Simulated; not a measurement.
# Sn (I4_1/amd): settings compared

One crystal, Sn, is run at these levels: LDA, r2SCAN, HSE03; tasks: elastic constants, band structure.

All numbers are computed with an electronic-structure code; they aren't measurements. Logs are shortened: lines on timing, memory, paths and dates and some standing lists are left out, and cuts for length are marked.

## (1) The crystal as given

The structure is tetragonal, space group I4_1/amd (No. 141). Conventional cell: a = 5.880 Å, b = 5.880 Å, c = 3.199 Å, α = 90.00°, β = 90.00°, γ = 90.00°. Around Sn (site symmetry -4m2) lie 6 Sn at 3.05 to 3.20 Å.

## (2) Elastic constants, LDA

Contents of input.yaml:

```yaml
crystal:
  lattice:
    - [-2.9401404553, 2.9401404553, 1.5993019889]
    - [2.9401404553, -2.9401404553, 1.5993019889]
    - [2.9401404553, 2.9401404553, -1.5993019889]
  atoms:
    - { symbol: Sn, position: [0.0, 0.0, 0.0] }
    - { symbol: Sn, position: [0.75, 0.25, 0.5] }
hamiltonian:
  xc: lda
  pseudopotentials: { kind: paw }
kpoints:
  mp_grid: { grid: [7, 7, 7] }
scf:
  occupations: { method: fermi_dirac, width: 0.05 }
output:
  forces: true
  stress: true
elastic:
  mode: clamped_ion
  stencil: two_point
```

Potentials or basis: built-in PAW.

On the command line:

```console
> dft run input.yaml --threads 2 --pin off --max-ram 5632MiB --backend cpu --events-out ev --progress --plain --runs-dir out
```

The log of the run:

```text
Warning: RAYON_NUM_THREADS=2 ignored (pool sized by the plan → 2); use --threads N
Engine: dft, x86_64-unknown-linux-gnu
Pseudopotentials: kind: paw
Pseudopotential: Sn, paw, valence charge 14, recommended cutoff 420 eV (normal), Sn.paw
Functional definition: SPW92
  exchange = slater_x
  correlation = pw_c
Crystal: 2 atoms, lattice volume = 55.300 Å³
Basis set: ecut = 420 eV, 1109 PW (Γ)
Bands: 18, of which v1, the nominal top of the filled ones, is band 14 counted from 1 (13 counted from 0)
Symmetry: 16 space group operations
Space group: I41/amd (ITA 141), of the structure as read, at distance tolerance 3.8e-5 Å
k-points: 40 of 343
Non-local potential: Sn, projectors of the file, l = 0: 2, l = 1: 2, l = 2: 2, l = 3: 2
PAW form: soft (Blöchl's): semilocal exchange-correlation on the pseudo side does not see the compensation charge
PAW frozen core: Sn, regenerated for the run's functional, and the local potential with it (the file was generated under x = pbe(κ = 0.804, μ = 0.2195149727645171), c = pbe(β = 0.06672455060314922))
PAW one-centre angular grid: Sn, 590 points (default); XC on 64 Gauss nodes
Initial density: superposition of atomic densities (neutral atoms: chi_scale 0, normalization atom), corrected by the library's trained network
Initial wavefunctions: pseudopotential atomic-orbital guess
Functional: x = slater, c = lda
SCF iter   1: F=—  HF=-11759.077973 eV  |F-HF|=—  |Δ(HF+E_count)|=         —  Δρ=6.43e-3  dr2=1.04e-2  ethr=1.77e-3  ⟨swp⟩=6.0  Hψ=3734  notcnv=0
preconditioner: auto → Kerker (q_TF=auto, 2.436 Å⁻¹)  [metal: Δε(μ)=0.052 eV  Ē_g=20.035 eV  σ=0.050 eV  W_gap=0.25  n_scr=16 (ndim 8)  ℏωp=26.4 eV  f_vac=0.000  D(μ)=1.22/eV (n_scr^D=4)]
SCF iter   2: F=—  HF=-11759.071966 eV  |F-HF|=—  |Δ(HF+E_count)|=   6.01e-3  Δρ=3.42e-3  dr2=3.04e-3  ethr=3.70e-5  ⟨swp⟩=2.2  Hψ=1339  notcnv=0
SCF iter   3: F=—  HF=-11759.070932 eV  |F-HF|=—  |Δ(HF+E_count)|=   1.03e-3  Δρ=4.79e-4  dr2=1.76e-4  ethr=1.09e-5  ⟨swp⟩=2.0  Hψ=1120  notcnv=0
SCF iter   4: F=—  HF=-11759.070893 eV  |F-HF|=—  |Δ(HF+E_count)|=   3.85e-5  Δρ=4.52e-4  dr2=5.62e-5  ethr=6.30e-7  ⟨swp⟩=2.0  Hψ=1282  notcnv=0
SCF iter   5: F=—  HF=-11759.070850 eV  |F-HF|=—  |Δ(HF+E_count)|=   4.36e-5  Δρ=5.62e-5  dr2=2.31e-6  ethr=2.01e-7  ⟨swp⟩=2.0  Hψ=1244  notcnv=0
SCF iter   6: F=—  HF=-11759.070849 eV  |F-HF|=—  |Δ(HF+E_count)|=   9.44e-7  Δρ=3.44e-5  dr2=8.82e-7  ethr=8.26e-9  ⟨swp⟩=2.0  Hψ=1278  notcnv=0
SCF iter   7: F=—  HF=-11759.070849 eV  |F-HF|=—  |Δ(HF+E_count)|=   4.22e-7  Δρ=7.24e-6  dr2=3.01e-8  ethr=3.15e-9  ⟨swp⟩=2.0  Hψ=1279  notcnv=0
SCF iter   8: F=—  HF=-11759.070849 eV  |F-HF|=—  |Δ(HF+E_count)|=   1.65e-8  Δρ=6.08e-7  dr2=2.24e-10  ethr=1.07e-10  ⟨swp⟩=2.0  Hψ=1281  notcnv=0
SCF iter   9: F=—  HF=-11759.070849 eV  |F-HF|=—  |Δ(HF+E_count)|=  1.62e-10  Δρ=4.31e-8  dr2=1.44e-12  ethr=8.01e-13 (applied; sched 1.00e-12)  ⟨swp⟩=2.0  Hψ=1286  notcnv=0
SCF iter  10: F=-11759.070849 eV  HF=-11759.070849 eV  |F-HF|=0.00e0  |Δ(HF+E_count)|=  3.64e-12  Δρ=7.00e-9  dr2=2.98e-14  ethr=1.00e-12  ⟨swp⟩=5.0  Hψ=2475  notcnv=0
SCF 1 converged in 10 iterations: F = -11759.070849 eV  dr2 = 2.98e-14
Crystal: 2 atoms, lattice volume = 55.190 Å³
Symmetry: 8 space group operations
k-points: 64 of 343
Initial density: handed on by an earlier stage of this run
Initial wavefunctions: those handed on with the density
iter 1 solved again at ethr=6.20e-9 eV; its pass at ethr=3.10e-3 eV (dr2=1.74e-6 eV) is discarded
SCF iter   1: F=—  HF=-11759.073014 eV  |F-HF|=—  |Δ(HF+E_count)|=         —  Δρ=8.41e-5  dr2=4.16e-6  ethr=6.20e-9  ⟨swp⟩=3.0  Hψ=7460  notcnv=0
eigensolver tolerance schedule calibrated: the retry pair's looser diagonalisation under-reported the residual by θ = 0.58 (0.10/decade); ethr = c·dr2/N_el runs at the constant in force after the calibration composes with the one it found (an armed cap, an earlier calibration), c = 9.6e-2
preconditioner: auto → Kerker (q_TF=auto, 2.437 Å⁻¹)  [metal: Δε(μ)=0.048 eV  Ē_g=20.107 eV  σ=0.050 eV  W_gap=0.23  n_scr=16 (ndim 8)  ℏωp=26.4 eV  f_vac=0.000  D(μ)=1.24/eV (n_scr^D=4)]
SCF iter   2: F=—  HF=-11759.073013 eV  |F-HF|=—  |Δ(HF+E_count)|=   6.22e-7  Δρ=5.45e-5  dr2=1.79e-6  ethr=6.20e-9  ⟨swp⟩=1.1  Hψ=1200  notcnv=0
SCF iter   3: F=—  HF=-11759.073013 eV  |F-HF|=—  |Δ(HF+E_count)|=   4.45e-7  Δρ=6.06e-6  dr2=2.32e-8  ethr=6.10e-9  ⟨swp⟩=2.0  Hψ=1386  notcnv=0
SCF iter   4: F=—  HF=-11759.073013 eV  |F-HF|=—  |Δ(HF+E_count)|=  6.44e-10  Δρ=2.39e-6  dr2=3.43e-9  ethr=7.92e-11  ⟨swp⟩=2.1  Hψ=2021  notcnv=0
SCF iter   5: F=—  HF=-11759.073013 eV  |F-HF|=—  |Δ(HF+E_count)|=  2.00e-10  Δρ=4.27e-7  dr2=1.39e-10  ethr=1.17e-11  ⟨swp⟩=2.2  Hψ=1524  notcnv=0
SCF iter   6: F=—  HF=-11759.073013 eV  |F-HF|=—  |Δ(HF+E_count)|=  2.00e-11  Δρ=8.75e-8  dr2=4.50e-12  ethr=4.74e-13 (applied; sched 1.00e-12)  ⟨swp⟩=2.4  Hψ=1948  notcnv=0
SCF iter   7: F=—  HF=-11759.073013 eV  |F-HF|=—  |Δ(HF+E_count)|=  1.82e-12  Δρ=2.12e-8  dr2=2.82e-13  ethr=1.54e-14 (applied; sched 1.00e-12)  ⟨swp⟩=2.0  Hψ=2010  notcnv=0  defer=1
SCF iter   8: F=-11759.073013 eV  HF=-11759.073013 eV  |F-HF|=3.64e-12  |Δ(HF+E_count)|=    0.00e0  Δρ=7.37e-9  dr2=2.86e-14  ethr=1.00e-12  ⟨swp⟩=4.5  Hψ=3515  notcnv=0
[... 56 lines left out ...]
SCF iter   5: F=—  HF=-11759.070845 eV  |F-HF|=—  |Δ(HF+E_count)|=  2.18e-11  Δρ=3.57e-8  dr2=3.82e-13  ethr=6.38e-14 (applied; sched 1.00e-12)  ⟨swp⟩=2.0  Hψ=1396  notcnv=0
SCF iter   6: F=-11759.070845 eV  HF=-11759.070845 eV  |F-HF|=3.64e-12  |Δ(HF+E_count)|=    0.00e0  Δρ=8.91e-9  dr2=2.58e-14  ethr=1.00e-12  ⟨swp⟩=4.7  Hψ=4015  notcnv=0
SCF 8 converged in 6 iterations: F = -11759.070845 eV  dr2 = 2.58e-14
iter 1 solved again at ethr=1.00e-12 eV; its pass at ethr=3.10e-3 eV (dr2=1.60e-10 eV) is discarded
SCF iter   1: F=—  HF=-11759.070845 eV  |F-HF|=—  |Δ(HF+E_count)|=         —  Δρ=8.83e-7  dr2=1.55e-10  ethr=1.00e-12  ⟨swp⟩=3.0  Hψ=7095  notcnv=0
SCF iter   2: F=—  HF=-11759.070845 eV  |F-HF|=—  |Δ(HF+E_count)|=  7.64e-11  Δρ=5.24e-7  dr2=7.63e-11  ethr=5.54e-13 (applied; sched 1.00e-12)  ⟨swp⟩=1.0  Hψ=1152  notcnv=0
SCF iter   3: F=—  HF=-11759.070845 eV  |F-HF|=—  |Δ(HF+E_count)|=  3.27e-11  Δρ=9.34e-8  dr2=7.10e-12  ethr=2.72e-13 (applied; sched 1.00e-12)  ⟨swp⟩=1.0  Hψ=1152  notcnv=0
SCF iter   4: F=—  HF=-11759.070845 eV  |F-HF|=—  |Δ(HF+E_count)|=  7.28e-12  Δρ=3.57e-8  dr2=7.18e-13  ethr=2.53e-14 (applied; sched 1.00e-12)  ⟨swp⟩=1.3  Hψ=1188  notcnv=0
SCF iter   5: F=-11759.070845 eV  HF=-11759.070845 eV  |F-HF|=1.82e-12  |Δ(HF+E_count)|=    0.00e0  Δρ=3.78e-9  dr2=7.28e-15  ethr=1.00e-12  ⟨swp⟩=3.3  Hψ=4039  notcnv=0
SCF 9 converged in 5 iterations: F = -11759.070845 eV  dr2 = 7.28e-15
SCF converged after 10 iterations
Free energy (F): -11759.070849 eV
Harris-Foulkes:  -11759.070849 eV  (|F-HF|=0.00e0)
Internal energy: -11759.061418 eV  (E = F + TS)
E sigma→0 (E₀):  -11759.066133 eV
Entropy (-TS):   -0.009431 eV (-4.715 meV/atom)
Fermi energy:    10.036733 eV
--- Per-component energies (eV) ---
  E_band       = -178.833105
  E_kinetic    = 375.250246
  E_local      = -1736.675893  (includes V_loc(G=0)·N_el)
  E_nonlocal   = -56.212238
  E_hartree    = 1072.528968
  E_xc         = -758.218791
  E_vxc        = -197.382427  (∫ρ·V_xc dr)
  E_paw        = -7988.842900  (= ΣΔE_a)
  E_vpaw       = -708.870731  (= ΣTr[D̂ρ^β])
  E_aug_tail   = -0.000001  (compensation charges beyond the density's cutoff)
  E_ewald      = -2667.740604
  E_core_change = 0.849796  (= ΣΔE_core)
  E_smearing   = -0.009431  (= −TS)
  E_closure    = -0.000000  (closes the sum)
  Σ components = -11759.070849   (vs F -11759.070849, Δ=0.00e0)
--- Forces (eV/Å), atoms counted from 1 ---
  atom   1  Sn     0.00000000    -0.00000000     0.00000000
  atom   2  Sn     0.00000000     0.00000000     0.00000000
  max |Σ_I F_I| component: 1.39e-17 eV/Å
--- Stress (GPa, compression-positive) ---
       -3.243699       0.000000       0.000000
        0.000000      -3.243699      -0.000000
        0.000000      -0.000000      -2.566673
  P = ⅓ Tr σ = -3.0180 GPa (-30.180 kbar)
--- Band table (eV; the first three rows and the last of 40) ---
  k-point 0: bands = ["-11.4070", "-11.3217", "-11.2835", "-11.2685", "-11.1255", "-11.1255", "-11.1152", "-11.1152", "-11.0360", "-10.9325", "-0.9145", "6.2705", "8.1902", "8.1902", "13.2217", "16.1612", "16.1612", "16.7685"]
  k-point 1: bands = ["-11.3908", "-11.3243", "-11.2785", "-11.2700", "-11.1337", "-11.1172", "-11.1112", "-11.1093", "-11.0454", "-10.9484", "-0.7344", "5.1476", "8.4043", "8.9968", "14.0354", "14.8932", "15.2767", "16.6414"]
  k-point 2: bands = ["-11.3452", "-11.3285", "-11.2989", "-11.2334", "-11.1611", "-11.1072", "-11.1007", "-11.0926", "-11.0693", "-10.9878", "-0.1947", "3.4618", "9.0369", "10.0068", "13.0928", "13.7202", "16.1955", "16.2614"]
  k-point 39: bands = ["-11.3357", "-11.3334", "-11.1829", "-11.1492", "-11.1483", "-11.1370", "-11.1217", "-11.1097", "-11.1010", "-11.1008", "2.0873", "2.6195", "5.5376", "6.0818", "15.1472", "15.1599", "18.1993", "18.9063"]
--- Elastic constants: 4 strain directions × 2 members + reference (group order 16) ---
  dense FFT box of the reference and of every strained cell: 30×30×30
  strains applied: 11, 33, 23, 12; error gains: componentwise 1.00 (the most a stress slope's error grows in a printed constant), spectral 1.41 (1 for all six strains in a standard setting)
  C = ∂σ_k/∂η_j (tension-positive GPa; Voigt order 11 22 33 23 13 12):
       109.236      0.221     26.464      0.000      0.000     -0.000
         0.221    109.236     26.464      0.000      0.000     -0.000
        27.145     27.145     79.395      0.000      0.000      0.000
         0.000      0.000      0.000     24.341      0.000      0.000
         0.000      0.000      0.000      0.000     24.341     -0.000
         0.000      0.000      0.000      0.000      0.000      9.856
  reference stress σ⁰ (GPa):      3.244      3.244      2.567      0.000     -0.000     -0.000
  C* (energy form; C + prestress term) asymmetry max|C*_kj − C*_jk| = 3.214e-3 GPa — a small one proves nothing (zero by symmetry where the batch's group is 432, −43m or m−3m); a large one is finite-difference/SCF noise where every solve meets its electron count
  moduli (Voigt/Reuss/Hill, GPa): K = 45.06/45.04/45.05   G = 27.98/20.90/24.44   E = 62.09   ν = 0.270
  mechanically stable: yes (min eigenvalue of sym C = 9.86 GPa)
  strain η (Voigt 11):  stress-route row diagonal C_11 = 109.24 GPa, energy-path curvature d²(F+E_count+ΔE)/dδ²/Ω₀ = 109.21 GPa
         δ    σ_11 (GPa)             F (eV)   n_scf  n_hpsi   n_pw
    -2.000e-3       3.0222      -11759.0730125       8   22346   1109
     2.000e-3       3.4591      -11759.0685381       5   17558   1109
  strain η (Voigt 33):  stress-route row diagonal C_33 = 79.39 GPa, energy-path curvature d²(F+E_count+ΔE)/dδ²/Ω₀ = 79.42 GPa
         δ    σ_33 (GPa)             F (eV)   n_scf  n_hpsi   n_pw
    -2.000e-3       2.4041      -11759.0725657       8   13895   1109
     2.000e-3       2.7217      -11759.0690258       5   10964   1109
  strain η (Voigt 23):  stress-route row diagonal C_44 = 24.34 GPa, energy-path curvature d²(F+E_count+ΔE)/dδ²/Ω₀ = 22.89 GPa
         δ    σ_23 (GPa)             F (eV)   n_scf  n_hpsi   n_pw
    -2.000e-3      -0.0487      -11759.0708346       8   33994   1109
     2.000e-3       0.0487      -11759.0708346       5   26537   1109
  strain η (Voigt 12):  stress-route row diagonal C_66 = 9.86 GPa, energy-path curvature d²(F+E_count+ΔE)/dδ²/Ω₀ = 8.20 GPa
         δ    σ_12 (GPa)             F (eV)   n_scf  n_hpsi   n_pw
    -2.000e-3      -0.0197      -11759.0708447       6   18474   1109
     2.000e-3       0.0197      -11759.0708447       5   15904   1109
```

Wall time 65 s (2 threads of Intel Xeon at 2.50GHz (Skylake/Cascade Lake), shared host); peak memory 0.4 GiB.

What came out:

* Free energy: -11759.0708 eV
* Pressure: -3.0 GPa
* Band gap on the k mesh: none (metal or under the smearing width)
* Voigt bulk modulus: 45 GPa

Stress tensor (GPa, compression positive):
```
-3.24  0.00  0.00
 0.00 -3.24  0.00
 0.00  0.00 -2.57
```

Elastic tensor in Voigt notation (GPa, ions clamped, in the Cartesian axes of the cell as first typed):
```
109   0  26   0   0   0
  0 109  26   0   0   0
 27  27  79   0   0   0
  0   0   0  24   0   0
  0   0   0   0  24   0
  0   0   0   0   0  10
```

Caveat: the cell is more than 3 GPa from zero pressure, which shifts response properties; elastic constants of metals need much finer meshes, so these are rough; the PAW data sets come from PBE, with cores solved anew for the run's functional, which leaves a small shift of forces and pressure.

(Continued in part 2 of 2.)
